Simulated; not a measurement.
# CsFe2As2 (I4/mmm): further runs, part 3 of 3

## 5. Relaxation of cell and atoms, PBEsol, collinear spin, ferromagnetic start, target pressure 10 GPa, at which the enthalpy is minimised

File input.yaml:

```yaml
crystal:
  lattice:
    - [-1.8358357573, 1.8358357573, 8.0064421533]
    - [1.8358357573, -1.8358357573, 8.0064421533]
    - [1.8358357573, 1.8358357573, -8.0064421533]
  atoms:
    - { symbol: Cs, position: [0.0, 0.0, 0.0] }
    - { symbol: As, position: [0.34436788, 0.34436788, 0.0] }
    - { symbol: As, position: [0.65563212, 0.65563212, 0.0] }
    - { symbol: Fe, position: [0.25, 0.75, 0.5], spin: 3.0 }
    - { symbol: Fe, position: [0.75, 0.25, 0.5], spin: 3.0 }
hamiltonian:
  xc: pbesol
  pseudopotentials: { kind: paw }
magnetization:
  spin_polarized: true
kpoints:
  mp_grid: { grid: [10, 10, 10] }
scf:
  occupations: { method: fermi_dirac, width: 0.05 }
output:
  forces: true
  stress: true
  eigenvalues: true
relax:
  f_tol: 0.01
  max_steps: 40
  cell: { stress_tol: 0.05, p_target: 10.0 }
```

Potentials or basis: built-in PAW.

Run with:

```sh
> dft run input.yaml --threads 2 --pin off --max-ram 5632MiB --backend cpu --events-out ev --progress --plain --runs-dir out
```

Log:

```text
Warning: RAYON_NUM_THREADS=2 ignored (pool sized by the plan → 2); use --threads N
basis.fft_grid_basis auto: the FFT boxes are laid along the combinations [[1, 0, 1], [0, 1, 1], [0, 0, 1]] of the cell's own vectors, 3.672, 3.672 and 8.417 Å long. The dense box has 25×25×60 points. Along the cell's own vectors, as sized, it would have 60×60×60, 5.76 times as many. Of the 16 symmetry operations that the crystal satisfies within crystal.symmetry.tolerance (time reversal apart; of a slab, those that keep its plane) the dense box along the cell's own vectors carries 16, and the one as laid loses 12 of those. basis.fft_grid_basis: typed keeps the cell's own vectors: state it where this run's energies or levels are differenced outside the engine with another run's, or held beside a run that keeps those vectors.
Engine: dft, aarch64-unknown-linux-gnu
Pseudopotentials: kind: paw
Pseudopotential: Cs, paw, valence charge 9, recommended cutoff 420 eV (normal), Cs.paw
Pseudopotential: As, paw, valence charge 15, recommended cutoff 420 eV (normal), As.paw
Pseudopotential: Fe, paw, valence charge 16, recommended cutoff 420 eV (normal), Fe.paw
Functional definition: PBEsol
  exchange = pbesol_x
  correlation = pbesol_c
Crystal: 5 atoms, lattice volume = 107.936 Å³
Basis set: ecut = 420 eV, 2127 PW (Γ), FFT grids on a1+a3, a2+a3, a3, exchange–correlation on 50×50×120 points (8 copies of the dense FFT grid, shifted against one another)
Bands: 47, of which v1, the nominal top of the filled ones, is band 36 counted from 1 (35 counted from 0)
Symmetry: 16 space group operations
Space group: I4/mmm (ITA 139), of the structure as read, at distance tolerance 4.8e-5 Å
Magnetic group: BNS 139.531 (UNI 1191), of the structure as read, at distance tolerance 4.8e-5 Å
k-points: 102 of 1000
Non-local potential: Cs, projectors of the file, l = 0: 3, l = 1: 2, l = 2: 2, l = 3: 2
Non-local potential: As, projectors of the file, l = 0: 2, l = 1: 2, l = 2: 3, l = 3: 1
Non-local potential: Fe, projectors of the file, l = 0: 3, l = 1: 2, l = 2: 3, l = 3: 1
PAW form: soft (Blöchl's): semilocal exchange-correlation on the pseudo side does not see the compensation charge
PAW frozen core: Cs, regenerated for the run's functional, and the local potential with it (the file was generated under x = pbe(κ = 0.804, μ = 0.2195149727645171), c = pbe(β = 0.06672455060314922))
PAW frozen core: As, regenerated for the run's functional, and the local potential with it (the file was generated under x = pbe(κ = 0.804, μ = 0.2195149727645171), c = pbe(β = 0.06672455060314922))
PAW frozen core: Fe, regenerated for the run's functional, and the local potential with it (the file was generated under x = pbe(κ = 0.804, μ = 0.2195149727645171), c = pbe(β = 0.06672455060314922))
PAW one-centre angular grid: Cs, 194 points (default); XC on 64 Gauss nodes
PAW one-centre angular grid: As, 590 points (default); XC on 64 Gauss nodes
PAW one-centre angular grid: Fe, 590 points (default); XC on 64 Gauss nodes
Initial density: superposition of atomic densities (chi_scale 0.1, normalization cell, long waves kept (reshape's long-wave potential 0.15 eV rms))
Starting moments: Σ|m| = 6 μB on 2 of 5 sites
Initial wavefunctions: pseudopotential atomic-orbital guess
Functional: x = pbesol(κ = 0.804, μ = 0.12345679012345678), c = pbesol(β = 0.046)
SCF iter   1: F=—  HF=-24110.294160 eV  |F-HF|=—  |Δ(HF+E_count)|=         —  Δρ=3.06e-2 (↑3.06e-2 ↓2.33e-2)  dr2=5.66e0  dr2_m=1.49e-1  M=5.012 μB ∫|m|=5.558 μB  β_m=0.30  ethr=3.10e-3  ⟨swp⟩=7.2  Hψ=37301  notcnv=0  defer=45
Mixer restart at iter 1: flushing history
preconditioner: auto → Kerker (q_TF=auto, 2.544 Å⁻¹)  [metal: Δε(μ)=0.001 eV  Ē_g=8.431 eV  σ=0.050 eV  W_gap=0.00  n_scr=34 (ndim 8)  ℏωp=20.5 eV  f_vac=0.002  D(μ)=5.24/eV (n_scr^D=50)]
[... 133 lines left out ...]
SCF converged after 11 iterations
Magnetization: 1.6616 μB (36.3308 up, 34.6692 down)
Absolute magnetization: 2.2194 μB (∫|ρ↑−ρ↓|, with the PAW one-centre terms)
Spin contamination: 0.0611 ħ² per cell (⟨S²⟩ above its minimum at these occupations)
Per-site moments (μB) at R_I (Å): [(-0.017023723588517826, 1.366336994382478), (-0.05664264897103731, 0.9412867314143388), (-0.05664264897103763, 0.9412867314143392), (0.9318302422592906, 0.9412867314143388), (0.9318302422592905, 0.9412867314143388)]
Free energy (F): -24110.773806 eV
Harris-Foulkes:  -24110.773806 eV  (|F-HF|=4.73e-11)
Internal energy: -24110.743420 eV  (E = F + TS)
E sigma→0 (E₀):  -24110.758613 eV
Entropy (-TS):   -0.030385 eV (-6.077 meV/atom)
Fermi energy:    13.393934 eV
--- Per-component energies (eV) ---
  E_band       = -933.059243
  E_kinetic    = 1072.792303
  E_local      = -12716.117222  (includes V_loc(G=0)·N_el)
  E_nonlocal   = -868.857115
  E_hartree    = 6165.995580
  E_xc         = -572.834262
  E_vxc        = -598.917501  (∫ρ·V_xc dr)
  E_paw        = -11238.843574  (= ΣΔE_a)
  E_vpaw       = -153.953392  (= ΣTr[D̂ρ^β])
  E_aug_tail   = 0.001716  (compensation charges beyond the density's cutoff)
  E_ewald      = -5955.316268
  E_core_change = 2.435421  (= ΣΔE_core)
  E_smearing   = -0.030385  (= −TS)
  E_closure    = -0.000000  (closes the sum)
  Σ components = -24110.773806   (vs F -24110.773806, Δ=0.00e0)
--- Forces (eV/Å), atoms counted from 1 ---
  atom   1  Cs     0.00000000    -0.00000000     0.00000000
  atom   2  As     0.00000000     0.00000000     0.00041764
  atom   3  As     0.00000000    -0.00000000    -0.00041764
  atom   4  Fe    -0.00000000    -0.00000000     0.00000000
  atom   5  Fe     0.00000000     0.00000000     0.00000000
  max |Σ_I F_I| component: 9.76e-19 eV/Å
--- Stress (GPa, compression-positive) ---
       10.002565       0.000000       0.000000
        0.000000      10.002565      -0.000000
        0.000000      -0.000000       9.986013
  P = ⅓ Tr σ = 9.9970 GPa (99.970 kbar)
--- Band table (eV; the first three rows and the last of 204) ---
  k-point 0 ↑: bands = ["-73.6732", "-73.6181", "-40.0576", "-40.0576", "-39.8421", "-39.8421", "-39.7428", "-39.6889", "-21.8543", "-21.8500", "-21.8335", "-21.8325", "-21.8288", "-21.8288", "-21.8275", "-21.8275", "-21.8022", "-21.8020", "-8.9238", "0.7536", "1.3597", "4.9380", "5.3564", "5.3564", "8.1613", "9.1586", "9.6583", "9.6583", "10.1264", "11.4149", "11.4149", "12.0607", "12.3474", "13.0090", "13.4943", "13.4943", "14.1339", "14.5842", "15.4113", "16.7404", "16.8151", "16.8151", "18.2014", "19.5787", "19.8188", "20.1969", "20.1969"]
  k-point 1 ↑: bands = ["-73.6705", "-73.6207", "-40.0605", "-40.0351", "-39.8658", "-39.8400", "-39.7402", "-39.6914", "-21.8534", "-21.8495", "-21.8337", "-21.8328", "-21.8292", "-21.8287", "-21.8279", "-21.8276", "-21.8018", "-21.8016", "-8.8602", "0.8821", "1.5016", "4.8724", "5.0272", "5.0975", "8.5502", "9.2312", "9.4055", "9.7508", "10.2621", "10.9206", "11.3866", "12.2256", "12.3410", "12.8645", "12.8806", "13.1081", "14.3269", "14.8959", "15.4450", "16.0260", "16.9044", "17.0548", "19.1663", "19.5156", "19.6953", "20.5509", "21.4947"]
  k-point 2 ↑: bands = ["-73.6635", "-73.6275", "-40.0682", "-39.9762", "-39.9278", "-39.8346", "-39.7332", "-39.6979", "-21.8510", "-21.8482", "-21.8342", "-21.8335", "-21.8302", "-21.8292", "-21.8285", "-21.8277", "-21.8008", "-21.8006", "-8.6920", "1.2264", "1.8887", "4.5034", "4.5045", "4.7182", "8.7949", "9.3277", "9.4744", "9.8702", "10.0014", "10.5770", "11.1812", "12.1072", "12.1928", "12.2469", "12.5759", "12.6181", "14.4163", "14.7740", "14.8203", "15.4273", "18.0045", "18.2120", "18.7423", "18.7600", "19.7761", "20.8517", "21.0892"]
  k-point 101 ↓: bands = ["-72.5969", "-72.5400", "-38.9643", "-38.9643", "-38.7868", "-38.7382", "-38.7382", "-38.7306", "-21.8674", "-21.8629", "-21.8488", "-21.8478", "-21.8438", "-21.8438", "-21.8425", "-21.8425", "-21.8192", "-21.8189", "-8.9359", "0.3023", "2.0593", "4.4410", "5.3477", "5.3477", "8.8832", "9.2748", "10.1016", "10.1016", "10.6906", "11.9345", "11.9345", "12.7618", "12.8253", "13.2579", "14.3054", "14.3554", "14.3554", "14.8868", "15.6936", "16.5069", "16.5069", "17.9585", "18.9729", "19.7927", "20.0734", "21.5585", "21.8439"]
--- Relaxed structure (6 steps of the walk, 6 accepted, 1 SCFs on fresh bases) ---
  F+E_penalty+E_count = -24110.77380590 eV   max|allowed force component| = 4.176e-4 eV/Å   (the final SCF, on the basis selected at the relaxed cell)
  cell:  # Å, volume = 90.7145 Å³
    - [-1.7784072057059543, 1.7784072057059543, 7.170581543044423]
    - [1.7784072057059543, -1.7784072057059543, 7.170581543044423]
    - [1.7784072057059543, 1.7784072057059543, -7.170581543044423]
  atoms:
    - { symbol: Cs, position: [-9.07288707838702e-20, -9.072887078387012e-20, 7.810693430527502e-35] }
    - { symbol: As, position: [0.3497000109017808, 0.3497000109017808, 2.882712722353476e-35] }
    - { symbol: As, position: [0.6502999890982191, 0.6502999890982191, 2.944189808008471e-35] }
    - { symbol: Fe, position: [0.25, 0.75, 0.5] }
    - { symbol: Fe, position: [0.75, 0.25, 0.5] }
```

It took 8.9 min on 2 threads of Arm Neoverse N1, shared host; peak memory 0.99 GiB.

Results:

```yaml
Free_energy: -24110.7738 eV
Relaxed_volume: 18.14 Å³/atom
Relaxed_cell: a = 7.599 Å, b = 7.599 Å, c = 7.599 Å, α = 152.93°, β = 152.93°, γ = 38.66°
Space_group_after_relaxing_to_0.05_Å: I4/mmm (No. 139)
Energy_change_on_relaxing_the_enthalpy_is_what_falls: +42.6 meV/atom
Ionic_steps: 7
Pressure_after_relaxing: 10.0 GPa
Band_gap_on_the_k_mesh: none (metal or under the smearing width)
Net_moment: 1.66 μB per cell
Absolute_moment: 2.22 μB per cell
Site_moments: Cs -0.02; As -0.06; Fe +0.93 μB
```

Step by step:
```csv
step,energy change (eV),largest force (eV/Å),volume (Å³)
1,0.0000,0.9409,107.94
2,0.0070,0.3753,96.16
3,0.3211,0.0243,89.17
4,0.2209,0.0433,90.59
5,0.2088,0.0160,90.74
6,0.2102,0.0002,90.71
7,0.2129,0.0004,90.71
```

Final structure:
```
Cs As Fe
1.0
    -1.77841    1.77841    7.17058
     1.77841   -1.77841    7.17058
     1.77841    1.77841   -7.17058
Cs As Fe
1 2 2
Direct
  0.00000 0.00000 0.00000
  0.34970 0.34970 0.00000
  0.65030 0.65030 0.00000
  0.25000 0.75000 0.50000
  0.75000 0.25000 0.50000
```

Caveat: the volume moved by over 15 %; the plane-wave basis is chosen anew once the cell has moved, so the energies of steps on either side of that aren't comparable; only a ferromagnetic start was run, and an antiferromagnetic order may lie lower in energy; the PAW data sets come from PBE, with cores solved anew for the run's functional, which leaves a small shift of forces and pressure. Spin-orbit coupling is left out, which matters for the levels of Cs.

## 6. The runs side by side

```tsv
cell	target pressure (GPa)	gap on the mesh (eV)	pressure (GPa)	moment (μB)
relaxed	0	none	0.0	1.54
relaxed to 2 GPa	2	none	2.0	1.59
relaxed to 5 GPa	5	none	5.0	1.64
relaxed to 10 GPa	10	none	10.0	1.66
```

Alike in all rows: task relaxation of cell and atoms; level PBEsol; potentials or basis built-in PAW; spin collinear, ferromagnetic start; k mesh 10 × 10 × 10; cutoff (eV) 420; smearing fermi-dirac 0.05 eV.

Caveats: the plane-wave basis is chosen anew once the cell has moved, so the energies of steps on either side of that aren't comparable; only a ferromagnetic start was run, and an antiferromagnetic order may lie lower in energy; the PAW data sets come from PBE, with cores solved anew for the run's functional, which leaves a small shift of forces and pressure; the volume moved by over 15 % (some runs).

Total energies depend on the potentials used, so only differences within one code and one set of settings carry meaning.
